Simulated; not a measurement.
# MoWS4: a closer look at a trial structure

This session takes a relaxed cell of MoWS4 and sets out to get its elastic tensor and get the carriers' masses.

Method: DFT PBE, scalar-relativistic, plane waves, PAW.

1 further run of the same task is left out (set aside as unsound or not needed). Runs told in other sessions of the task aren't counted.

## (1) The system as given

Symmetry: P-6m2, No. 187, hexagonal system. The conventional cell has a = 3.187 Å, b = 3.187 Å, c = 15.633 Å, α = 90.00°, β = 90.00°, γ = 120.00°. Mo (site symmetry -6m2) has 6 S at 2.41 Å in its first shell of neighbours. Around W (site symmetry -6m2) lie 6 S at 2.42 Å. S (site symmetry 3m) is surrounded by 3 W at 2.42 Å. S (site symmetry 3m) has 3 Mo at 2.41 Å in its first shell of neighbours.

Coordinates:

```
CELL_PARAMETERS angstrom
3.18697 0.00000 0.00000
-1.59348 2.75999 0.00000
0.00000 0.00000 15.63296
ATOMIC_POSITIONS crystal
Mo 0.00000 0.00000 0.50000
W 0.00000 0.00000 0.00000
S 0.33333 0.66667 0.10051
S 0.33333 0.66667 0.59992
S 0.33333 0.66667 0.40008
S 0.33333 0.66667 0.89949
```

It is the end of an earlier relaxation with the same method, from a generated guess; it needn't be the stable form of this composition. At a tolerance of 0.02 Å it has space group P-6m2 (No. 187); it has 22.92 Å³/atom, an uncorrected energy of -0.86 eV/atom over the elements and, on its mesh, gap 1.38 eV.

## (2) Elastic constants, atoms relaxed

input.yaml

```yaml
crystal:
  lattice:
    - [3.1862700104, 0.0, 0.0]
    - [-1.5931350052, 2.7593907724, 0.0]
    - [0.0, 0.0, 15.5868777116]
  atoms:
    - { symbol: Mo, position: [0.0, 0.0, 0.5] }
    - { symbol: W, position: [0.0, 0.0, 0.0] }
    - { symbol: S, position: [0.3333333333, 0.6666666667, 0.1008297037] }
    - { symbol: S, position: [0.3333333333, 0.6666666667, 0.6002259961] }
    - { symbol: S, position: [0.3333333333, 0.6666666667, 0.3997740039] }
    - { symbol: S, position: [0.3333333333, 0.6666666667, 0.8991702963] }
basis:
  ecutwfc: 420
kpoints:
  mp_grid: { grid: [12, 12, 2] }
hamiltonian:
  xc: pbe
scf:
  occupations: { method: fixed }
output:
  forces: true
  stress: true
  eigenvalues: true
  polarization: {}
elastic:
  mode: relaxed_ion
  stencil: two_point
```

Started as:

```console
dft run input.yaml --threads 1 --pin off --max-ram 2560MiB --backend cpu --events-out ev --progress --plain --runs-dir out
```

What it wrote:

```text
Warning: RAYON_NUM_THREADS=1 ignored (pool sized by the plan → 1); use --threads N
Engine: dft, x86_64-unknown-linux-gnu
Pseudopotentials: kind: paw
Pseudopotential: Mo, paw, valence charge 14, recommended cutoff 420 eV (normal), Mo.paw
Pseudopotential: W, paw, valence charge 14, recommended cutoff 420 eV (normal), W.paw
Pseudopotential: S, paw, valence charge 6, recommended cutoff 420 eV (normal), S.paw
Functional definition: PBE
  parameter kappa = 0.804
  parameter beta = 0.06672455060314922
  exchange = pbe_x(kappa = kappa, mu = beta*pi^2/3)
  correlation = pbe_c(beta = beta)
Crystal: 6 atoms, lattice volume = 137.042 Å³
Basis set: ecut = 420 eV, 2705 PW (Γ), exchange–correlation on 48×48×216 points (8 copies of the dense FFT grid, shifted against one another)
Bands: 32, of which v1, the nominal top of the filled ones, is band 26 counted from 1 (25 counted from 0)
Symmetry: 12 space group operations
Space group: P-6m2 (ITA 187), of the structure as read, at distance tolerance 5.2e-5 Å
k-points: 38 of 288 (time reversal used)
Non-local potential: Mo, projectors of the file, l = 0: 3, l = 1: 2, l = 2: 2, l = 3: 1
Non-local potential: W, projectors of the file, l = 0: 3, l = 1: 2, l = 2: 2, l = 3: 1
Non-local potential: S, projectors of the file, l = 0: 2, l = 1: 2, l = 2: 2
PAW form: soft (Blöchl's): semilocal exchange-correlation on the pseudo side does not see the compensation charge
PAW one-centre angular grid: Mo, 590 points (default); XC on 64 Gauss nodes
PAW one-centre angular grid: W, 590 points (default); XC on 64 Gauss nodes
PAW one-centre angular grid: S, 110 points (default); XC on 64 Gauss nodes
Initial density: superposition of atomic densities (neutral atoms: chi_scale 0, normalization atom), corrected by the library's trained network
Initial wavefunctions: pseudopotential atomic-orbital guess
Functional: x = pbe(κ = 0.804, μ = 0.2195149727645171), c = pbe(β = 0.06672455060314922)
SCF iter   1: F=—  HF=-18954.252017 eV  |F-HF|=—  |Δ(HF+E_count)|=         —  Δρ=4.91e-3  dr2=2.64e-2  ethr=1.77e-3  ⟨swp⟩=5.6  Hψ=5254  notcnv=0  defer=91
preconditioner: auto → Resta (q_TF=auto, 2.321 Å⁻¹)  ε∞=6.7  [insulator: Δε(μ)=1.483 eV  Ē_g=7.964 eV  n_scr=28 (ndim 8)  ℏωp=19.0 eV  f_vac=0.221  ε∞_Penn≈6.7]
SCF iter   2: F=—  HF=-18954.255997 eV  |F-HF|=—  |Δ(HF+E_count)|=   3.98e-3  Δρ=2.64e-3  dr2=3.94e-3  ethr=5.09e-5  ⟨swp⟩=2.0  Hψ=1965  notcnv=0  defer=150
SCF iter   3: F=—  HF=-18954.259254 eV  |F-HF|=—  |Δ(HF+E_count)|=   3.26e-3  Δρ=1.21e-3  dr2=1.51e-3  ethr=7.57e-6  ⟨swp⟩=2.1  Hψ=1752  notcnv=0  defer=152
SCF iter   4: F=—  HF=-18954.260163 eV  |F-HF|=—  |Δ(HF+E_count)|=   9.09e-4  Δρ=2.76e-4  dr2=4.27e-4  ethr=2.90e-6  ⟨swp⟩=2.1  Hψ=1773  notcnv=0  defer=152
SCF iter   5: F=—  HF=-18954.260114 eV  |F-HF|=—  |Δ(HF+E_count)|=   4.94e-5  Δρ=1.38e-4  dr2=1.50e-4  ethr=8.20e-7  ⟨swp⟩=2.1  Hψ=1472  notcnv=0  defer=95
SCF iter   6: F=—  HF=-18954.260065 eV  |F-HF|=—  |Δ(HF+E_count)|=   4.86e-5  Δρ=4.86e-5  dr2=3.46e-5  ethr=2.89e-7  ⟨swp⟩=2.1  Hψ=1565  notcnv=0  defer=71
SCF iter   7: F=—  HF=-18954.260137 eV  |F-HF|=—  |Δ(HF+E_count)|=   7.22e-5  Δρ=1.51e-5  dr2=2.78e-6  ethr=6.66e-8  ⟨swp⟩=2.1  Hψ=1666  notcnv=0  defer=62
SCF iter   8: F=—  HF=-18954.260137 eV  |F-HF|=—  |Δ(HF+E_count)|=   2.53e-7  Δρ=8.56e-6  dr2=5.61e-7  ethr=5.35e-9  ⟨swp⟩=2.0  Hψ=1684  notcnv=0  defer=62
SCF iter   9: F=—  HF=-18954.260137 eV  |F-HF|=—  |Δ(HF+E_count)|=   1.20e-7  Δρ=2.77e-6  dr2=2.97e-8  ethr=1.08e-9  ⟨swp⟩=2.0  Hψ=1624  notcnv=0  defer=62
SCF iter  10: F=—  HF=-18954.260137 eV  |F-HF|=—  |Δ(HF+E_count)|=   2.96e-8  Δρ=6.40e-7  dr2=8.94e-10  ethr=5.72e-11  ⟨swp⟩=2.1  Hψ=1803  notcnv=0  defer=62
SCF iter  11: F=—  HF=-18954.260137 eV  |F-HF|=—  |Δ(HF+E_count)|=   1.60e-9  Δρ=2.44e-7  dr2=1.68e-10  ethr=1.72e-12  ⟨swp⟩=2.4  Hψ=1958  notcnv=0  defer=62
SCF iter  12: F=—  HF=-18954.260137 eV  |F-HF|=—  |Δ(HF+E_count)|=  4.00e-11  Δρ=6.82e-8  dr2=1.45e-11  ethr=3.23e-13 (applied; sched 1.00e-12)  ⟨swp⟩=2.0  Hψ=1692  notcnv=0  defer=62
SCF iter  13: F=—  HF=-18954.260137 eV  |F-HF|=—  |Δ(HF+E_count)|=  3.64e-12  Δρ=2.37e-8  dr2=2.11e-12  ethr=2.78e-14 (applied; sched 1.00e-12)  ⟨swp⟩=2.0  Hψ=1690  notcnv=0  defer=62
SCF iter  14: F=—  HF=-18954.260137 eV  |F-HF|=—  |Δ(HF+E_count)|=    0.00e0  Δρ=1.82e-8  dr2=8.89e-13  ethr=4.07e-15 (applied; sched 1.00e-12)  ⟨swp⟩=2.0  Hψ=1691  notcnv=0  defer=62
SCF iter  15: F=-18954.260137 eV  HF=-18954.260137 eV  |F-HF|=0.00e0  |Δ(HF+E_count)|=  7.28e-12  Δρ=4.20e-9  dr2=3.89e-14  ethr=1.00e-12  ⟨swp⟩=10.8  Hψ=6497  notcnv=0
SCF 1 converged in 15 iterations: F = -18954.260137 eV  dr2 = 3.89e-14
relax step   1: F+E_penalty+E_count = -18954.26013701 eV  Δ(F+E_penalty+E_count) = +0.000e0 eV  max|allowed force component| = 9.320e-5 eV/Å  Δτ_max = 0.0000 Å  (15 SCF iters, accepted)
[... from here on, the SCF cycles and remarks between the steps are left out, and one step in 2 is shown ...]
relax step   2: F+E_penalty+E_count = -18954.26013701 eV  Δ(F+E_penalty+E_count) = -6.257e-10 eV  max|allowed force component| = 5.337e-5 eV/Å  Δτ_max = 0.0000 Å  (10 SCF iters, accepted)
relax step   1: F+E_penalty+E_count = -18954.25978013 eV  Δ(F+E_penalty+E_count) = +0.000e0 eV  max|allowed force component| = 2.197e-2 eV/Å  Δτ_max = 0.0000 Å  (12 SCF iters, accepted)
relax step   3: F+E_penalty+E_count = -18954.25983315 eV  Δ(F+E_penalty+E_count) = -1.220e-5 eV  max|allowed force component| = 7.613e-4 eV/Å  Δτ_max = 0.0006 Å  (11 SCF iters, accepted)
relax step   5: F+E_penalty+E_count = -18954.25983318 eV  Δ(F+E_penalty+E_count) = -6.148e-10 eV  max|allowed force component| = 5.956e-7 eV/Å  Δτ_max = 0.0000 Å  (9 SCF iters, accepted)
relax step   2: F+E_penalty+E_count = -18954.25982140 eV  Δ(F+E_penalty+E_count) = -3.968e-5 eV  max|allowed force component| = 1.267e-2 eV/Å  Δτ_max = 0.0018 Å  (11 SCF iters, accepted)
relax step   4: F+E_penalty+E_count = -18954.25983426 eV  Δ(F+E_penalty+E_count) = -2.656e-8 eV  max|allowed force component| = 8.916e-5 eV/Å  Δτ_max = 0.0000 Å  (9 SCF iters, accepted)
relax step   1: F+E_penalty+E_count = -18954.25976081 eV  Δ(F+E_penalty+E_count) = +0.000e0 eV  max|allowed force component| = 6.144e-2 eV/Å  Δτ_max = 0.0000 Å  (13 SCF iters, accepted)
relax step   3: F+E_penalty+E_count = -18954.26013410 eV  Δ(F+E_penalty+E_count) = -9.945e-5 eV  max|allowed force component| = 1.442e-4 eV/Å  Δτ_max = 0.0018 Å  (12 SCF iters, accepted)
relax step   5: F+E_penalty+E_count = -18954.26013410 eV  Δ(F+E_penalty+E_count) = -1.703e-9 eV  max|allowed force component| = 6.394e-8 eV/Å  Δτ_max = 0.0000 Å  (10 SCF iters, accepted)
relax step   2: F+E_penalty+E_count = -18954.26003231 eV  Δ(F+E_penalty+E_count) = -2.676e-4 eV  max|allowed force component| = 3.543e-2 eV/Å  Δτ_max = 0.0049 Å  (12 SCF iters, accepted)
relax step   4: F+E_penalty+E_count = -18954.26013597 eV  Δ(F+E_penalty+E_count) = -1.775e-9 eV  max|allowed force component| = 3.346e-7 eV/Å  Δτ_max = 0.0000 Å  (9 SCF iters, accepted)
relax step   2: F+E_penalty+E_count = -18954.26013612 eV  Δ(F+E_penalty+E_count) = -1.830e-4 eV  max|allowed force component| = 2.126e-3 eV/Å  Δτ_max = 0.0034 Å  (10 SCF iters, accepted)
relax step   4: F+E_penalty+E_count = -18954.26013668 eV  Δ(F+E_penalty+E_count) = -1.412e-9 eV  max|allowed force component| = 2.704e-5 eV/Å  Δτ_max = 0.0000 Å  (9 SCF iters, accepted)
relax step   2: F+E_penalty+E_count = -18954.26013612 eV  Δ(F+E_penalty+E_count) = -1.830e-4 eV  max|allowed force component| = 2.126e-3 eV/Å  Δτ_max = 0.0034 Å  (10 SCF iters, accepted)
relax step   4: F+E_penalty+E_count = -18954.26013668 eV  Δ(F+E_penalty+E_count) = -1.401e-9 eV  max|allowed force component| = 2.702e-5 eV/Å  Δτ_max = 0.0000 Å  (9 SCF iters, accepted)
[... 11 lines left out ...]
SCF 37 converged in 10 iterations: F = -18954.260137 eV  dr2 = 3.12e-14
NSCF: frozen V_eff on 88 k-points
NSCF: frozen V_eff on 164 k-points
NSCF: frozen V_eff on 41 k-points
NSCF: frozen V_eff on 57 k-points
SCF converged after 10 iterations
Free energy (F): -18954.260137 eV
Harris-Foulkes:  -18954.260137 eV  (|F-HF|=1.09e-11)
Internal energy: -18954.260137 eV  (E = F + TS)
E sigma→0 (E₀):  -18954.260137 eV
Fermi energy:    7.183514 eV
--- Per-component energies (eV) ---
  E_band       = -529.844740
  E_kinetic    = 1319.889445
  E_local      = -6248.876043  (includes V_loc(G=0)·N_el)
  E_nonlocal   = 256.308377
  E_hartree    = 2624.893781
  E_xc         = -839.679790
  E_vxc        = -818.666609  (∫ρ·V_xc dr)
  E_paw        = -14164.526867  (= ΣΔE_a)
  E_vpaw       = -288.287447  (= ΣTr[D̂ρ^β])
  E_aug_tail   = -0.000020  (compensation charges beyond the density's cutoff)
  E_ewald      = -1902.269020
  E_smearing   = -0.000000  (= −TS)
  E_closure    = -0.000000  (closes the sum)
  Σ components = -18954.260137   (vs F -18954.260137, Δ=0.00e0)
--- Forces (eV/Å), atoms counted from 1 ---
  atom   1  Mo    -0.00000000     0.00000000    -0.00000000
  atom   2  W      0.00000000    -0.00000000    -0.00000000
  atom   3  S      0.00000000     0.00000000    -0.00000000
  atom   4  S     -0.00000000     0.00000000     0.00000000
  atom   5  S     -0.00000000     0.00000000    -0.00000000
  atom   6  S      0.00000000     0.00000000     0.00000000
  max |Σ_I F_I| component: 3.47e-17 eV/Å
--- Stress (GPa, compression-positive) ---
       -0.000342      -0.000000      -0.000000
       -0.000000      -0.000342       0.000000
       -0.000000       0.000000       0.000206
  P = ⅓ Tr σ = -0.0002 GPa (-0.002 kbar)
--- Band table (eV; the first three rows and the last of 38) ---
[... 4 lines left out ...]
--- Elastic constants: 3 strain directions × 2 members + reference (group order 12) ---
  dense FFT box of the reference and of every strained cell: 24×24×108
  strains applied: 11, 33, 23; error gains: componentwise 1.00 (the most a stress slope's error grows in a printed constant), spectral 1.41 (1 for all six strains in a standard setting)
  reference relaxed by the batch: 3 steps; max|allowed force component| 9.32e-5 eV/Å at the deck's positions, 9.01e-9 at the last accepted step, 3.77e-9 by the solve of record
  largest displacement 4.8e-6 Å; the constants are those of the deck's cell at these positions:
  atoms:
    - { symbol: Mo, position: [0.0, -2.878355989888598e-17, 0.5000000000000001] }
    - { symbol: W, position: [-3.0814879110195774e-33, -2.878355989888598e-17, -4.5285579476910495e-24] }
    - { symbol: S, position: [0.33333333333333337, 0.6666666666666667, 0.10083001013075951] }
    - { symbol: S, position: [0.33333333333333337, 0.6666666666666667, 0.6002263004939152] }
    - { symbol: S, position: [0.33333333333333337, 0.6666666666666667, 0.39977369950608516] }
    - { symbol: S, position: [0.33333333333333337, 0.6666666666666667, 0.8991699898692407] }
  C = ∂σ_k/∂η_j (tension-positive GPa; Voigt order 11 22 33 23 13 12):
       177.504     41.022      0.401      0.000      0.000     -0.000
        41.022    177.504      0.401      0.000      0.000     -0.000
         0.405      0.405      1.817     -0.000     -0.000      0.000
         0.000     -0.000     -0.000     -0.074      0.000     -0.000
        -0.000      0.000     -0.000      0.000     -0.074      0.000
         0.000     -0.000      0.000      0.000      0.000     68.241
  reference stress σ⁰ (GPa):      0.000      0.000     -0.000     -0.000      0.000      0.000
  C* (energy form; C + prestress term) asymmetry max|C*_kj − C*_jk| = 2.880e-3 GPa — a small one proves nothing (zero by symmetry where the batch's group is 432, −43m or m−3m); a large one is finite-difference/SCF noise where every solve meets its electron count
  moduli (Voigt/Reuss/Hill, GPa): K = 48.94/1.80/25.37   G = 34.62/-0.19/17.21   E = 42.12   ν = 0.223
  mechanically stable: NO (min eigenvalue of sym C = -0.07 GPa)
  the cell is mechanically unstable, and its weakest contacts join parallel layers: if it is meant as a slab among its images, read the layer's verdict in place of the crystal's
  the layer in its plane, per area (N/m: the tensor there times 15.5869 Å, the cell's volume per area; the error gains are the tensor's), 1 along (1.000, 0.000, 0.000), 2 along (-0.000, 1.000, 0.000):
    of the cell's 2 layers together, so a stiff one can hide an unstable one:
    C11 = 276.67   C22 = 276.67   C12 = 63.94   C66 = 106.37   C16 = 0.00   C26 = -0.00
  moduli of the layer (Voigt/Reuss/Hill, N/m): K = 170.31/170.31/170.31   G = 106.37/106.37/106.37   E = 261.90   ν = 0.231
  mechanically stable in its plane: yes (min eigenvalue of those constants = 106.37 N/m; a buckling out of the plane is not judged)
  e, the proper piezoelectric tensor (elastic.mode: relaxed_ion; C/m²; rows x y z; Voigt order 11 22 33 23 13 12):
       0.00000   -0.00000    0.00000    0.00000   -0.00000    0.39054
       0.39054   -0.39054   -0.00000   -0.00000   -0.00000    0.00000
      -0.00000    0.00000   -0.00000   -0.00000    0.00000   -0.00000
  ±, each entry's uncertainty from the finite density of the strings (C/m²), an estimate: the size of the correction for it that the entry includes:
       0.00000    0.00000    0.00000    0.00000    0.00000    0.00478
       0.00478    0.00478    0.00000    0.00000    0.00000    0.00000
       0.00000    0.00000    0.00000    0.00000    0.00000    0.00000
  the group's symmetry takes up to 4.5e-6 C/m² out of the measured responses: error of the strings' finite density and of the mesh across them, as far as it breaks the symmetry (raise kpoints.mp_grid and any string_points); the largest step of a string from the reference is 0.022 rad
  strain η (Voigt 11):  stress-route row diagonal C_11 = 177.50 GPa, energy-path curvature d²(F+E_count+ΔE)/dδ²/Ω₀ = 177.51 GPa
         δ    σ_11 (GPa)             F (eV)   n_scf  n_hpsi   n_pw
    -2.000e-3      -0.3575      -18954.2598332      10   54029   2705   relax 5 steps, max|allowed force component| 5.96e-7 eV/Å
     2.000e-3       0.3525      -18954.2598343      10   54017   2729   relax 5 steps, max|allowed force component| 6.67e-6 eV/Å
  strain η (Voigt 33):  stress-route row diagonal C_33 = 1.82 GPa, energy-path curvature d²(F+E_count+ΔE)/dδ²/Ω₀ = 1.81 GPa
         δ    σ_33 (GPa)             F (eV)   n_scf  n_hpsi   n_pw
    -2.000e-3      -0.0039      -18954.2601341      10   23952   2703   relax 5 steps, max|allowed force component| 6.39e-8 eV/Å
     2.000e-3       0.0033      -18954.2601360      10   23999   2708   relax 4 steps, max|allowed force component| 3.35e-7 eV/Å
  strain η (Voigt 23):  stress-route row diagonal C_44 = -0.07 GPa, energy-path curvature d²(F+E_count+ΔE)/dδ²/Ω₀ = -0.07 GPa
         δ    σ_23 (GPa)             F (eV)   n_scf  n_hpsi   n_pw
    -2.000e-3       0.0001      -18954.2601367      10   53990   2707   relax 4 steps, max|allowed force component| 2.70e-5 eV/Å
     2.000e-3      -0.0001      -18954.2601367      10   54000   2707   relax 4 steps, max|allowed force component| 2.70e-5 eV/Å
--- Formal polarisation (Berry phase): one branch of a lattice of values; only differences between neighbouring runs are physical ---
  axis  mesh            electronic          ionic      p = total  spread (rad)  least overlap  resolved gap  δp at fixed H ≤   (phases in cycles; p mod 2; gap in eV; gap and δp judge the states as solved, not the mesh's step, its correction or the SCF's stop)
  b1    12×12×2         0.66666667     8.00000000     8.66666667      2.247999         0.9133        1.4266           1.7e-5
  b2    12×12×2        -0.66666667    16.00000000    15.33333333      2.247999         0.9133        1.4266           1.7e-5
  b3    12×12×2        -1.00000000    19.00000000    18.00000000      0.000000         0.9686        1.4266           3.1e-6
  quantum along a1:   0.04650050 e/Å² =    74.502021 µC/cm²
  quantum along a2:   0.04650050 e/Å² =    74.502021 µC/cm²
  quantum along a3:   0.22747528 e/Å² =   364.455582 µC/cm²
  P = (  0.02325025,   0.30874140,   2.04727754) e/Å² = (   37.251010,   494.658261,  3280.100235) µC/cm²  (mod the quanta)
```

Run time: 11 min. Hardware: 1 thread of Intel Xeon 6975P-C (Granite Rapids), shared host; peak memory 0.83 GiB.

Proper relaxed-ion piezoelectric tensor e (C/m²; columns xx yy zz yz xz xy; signs follow the cell's orientation):

```
x    0.000  0.000  0.000  0.000  0.000  0.391
y    0.391 -0.391  0.000  0.000  0.000  0.000
z    0.000  0.000  0.000  0.000  0.000  0.000
```

(Continued in part 2 of 2.)
